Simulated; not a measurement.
AuCN: a run of the program with trial settings.

```yaml
crystal:
  lattice:
    - [3.661579871, 0.0, 0.0]
    - [-1.8307899355, 3.1710211862, 0.0]
    - [0.0, 0.0, 5.113458]
  atoms:
    - { symbol: C, position: [0.0, 0.0, 0.39928] }
    - { symbol: Au, position: [0.0, 0.0, 0.019144] }
    - { symbol: "N", position: [0.0, 0.0, 0.627577] }
basis:
  ecutwfc: "22 Ry"
kpoints:
  mp_grid: { grid: [1, 5, 4] }
hamiltonian:
  xc: pbe
scf:
  occupations: { method: gaussian, width: "0.01 Ry" }
output:
  forces: true
  stress: true
  eigenvalues: true
  dos: { projected: true }
```

Command:

```bash
dft run input.yaml --threads 1 --pin off --max-ram 1331MiB --backend cpu --events-out ev --progress --plain --runs-dir out
```

Output, shortened (HF is the Harris–Foulkes energy, dr2 the density residual in eV):

```text
Warning: basis.ecutwfc = 299.3252 eV is below the records' recommended 420 eV, and the density's cutoff is lower with it unless basis.ecutrho_ratio is high enough to keep the records' density cutoff: compare with a run at a higher cutoff
Warning: crystal.symmetry: narrowed to the stabiliser of the k-point mesh — unitary ops 12 → 4; excluded 8 operations that carry a point of the 1×5×4 mesh (shift [0, 0, 0]) off the mesh (the run samples exactly the mesh kpoints.mp_grid names, as under crystal.symmetry.detect: false, and its converged state has the mesh's symmetry, not the crystal's …
Pseudopotential: C, paw, valence charge 4, recommended cutoff 420 eV (normal)
Pseudopotential: Au, paw, valence charge 19, recommended cutoff 420 eV (normal)
Pseudopotential: N, paw, valence charge 5, recommended cutoff 420 eV (normal)
Crystal: 3 atoms, lattice volume = 59.372 Å³
Basis set: ecut = 299.3252 eV, 699 PW (Γ), exchange–correlation on 48×48×60 points (8 copies of the dense FFT grid, shifted against one another)
Bands: 18, of which v1, the nominal top of the filled ones, is band 14 counted from 1 (13 counted from 0)
Symmetry: 4 space group operations
k-points: 9 of 20 (time reversal used)
Initial density: superposition of atomic densities, corrected by the library's trained network
SCF iter   1: HF=-13783.410760 eV  Δρ=1.55e-2  dr2=7.18e-2
SCF iter   2: HF=-13783.415525 eV  Δρ=7.95e-3  dr2=2.33e-2
SCF iter   3: HF=-13783.420557 eV  Δρ=2.92e-3  dr2=6.49e-3
SCF iter   4: HF=-13783.420105 eV  Δρ=1.36e-3  dr2=1.64e-3
SCF iter   5: HF=-13783.419957 eV  Δρ=4.32e-4  dr2=1.78e-4
SCF iter   6: HF=-13783.419964 eV  Δρ=1.45e-4  dr2=1.49e-5
SCF iter   7: HF=-13783.420221 eV  Δρ=3.75e-5  dr2=1.08e-6
SCF iter   8: F=-13783.420222 eV  HF=-13783.420222 eV  Δρ=1.05e-5  dr2=6.14e-8
SCF 1 converged in 8 iterations: F = -13783.420222 eV  dr2 = 6.14e-8
SCF converged after 8 iterations
Free energy (F): -13783.420222 eV
E sigma→0 (E₀):  -13783.420222 eV
Fermi energy:    5.206904 eV
--- Forces (eV/Å), atoms counted from 1 ---
  atom   1  C      0.00000000     0.00000000     0.86024156
  atom   2  Au     0.00000000     0.00000000    -0.00231554
  atom   3  N      0.00000000     0.00000000    -0.85819330
--- Stress (GPa, compression-positive) ---
       -6.892611       0.000000       0.000000
        0.000000       0.882890       0.000000
        0.000000       0.000000      -8.086701
  P = ⅓ Tr σ = -4.6988 GPa (-46.988 kbar)
```

Settings here are deliberately varied, not converged.

Timing: of two timed runs behind this (PBE single point; inputs of 3 atoms), the shorter needed 1.6 s of wall time and the longer 1.9 s, on one thread (processor not recorded). The program was a development build.
